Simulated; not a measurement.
Ga₃Pt₂ (P-3m1)

Computed with an electronic-structure code, DFT PBEsol, scalar-relativistic, plane waves, PAW.

Cutoff 420 eV; k points 12×12×8 on the computed 5-atom cell (Γ-centred); Gaussian smearing, width 0.10 eV; no spin polarisation.

The structure is relaxed at this level of theory with its symmetry kept. Whether it is the stable form of this composition wasn't checked.

Symmetry: P-3m1, No. 164, trigonal system. Conventional cell: a = 4.241 Å, b = 4.241 Å, c = 5.223 Å, α = 90.00°, β = 90.00°, γ = 120.00°. Ga (site symmetry -3m) is surrounded by 6 Pt at 2.59 Å. Ga (site symmetry 3m) is surrounded by 5 Pt at 2.51 to 2.72 Å and 3 Ga at 2.87 Å. Pt (site symmetry 3m) has 8 Ga at 2.51 to 2.72 Å as nearest neighbours.

| Quantity | Value |
| --- | --- |
| Volume per atom | 16.27 Å³ |
| Formation energy from the elements' standard states (uncorrected) | -0.608 eV/atom |
| Kohn–Sham band gap | none (metal) |
| Density of states at the Fermi level | 0.95 states/eV per cell |
| Löwdin character within 0.5 eV of the Fermi level | Ga 4p 40 %, Pt 5d 29 %, Ga 4s 23 %, unprojected 4 % |
| Bulk modulus | 151 GPa |
| Its pressure derivative | 5.1 |
| Bader charges (e) | Ga (1 in the cell) 0.72, Ga (2 in the cell) 0.69, Pt (2 in the cell) -1.05 |

Spin-orbit coupling is left out, which matters for the bands of heavy elements.

Time and hardware: 8 of the runs behind this needed 1.6 s to 3.7 min of wall time each (median 1.7 min), on 1 to 4 threads of Arm Neoverse V1 or Arm Neoverse V2 (where recorded). Of these: PBEsol fixed-volume relaxation (4 runs), 92 s to 2.2 min each on one thread; PBEsol cell relaxation, 3.7 min on one thread. This isn't a like-for-like benchmark. Some hosts were shared, so the times are rough. The program was a development build.
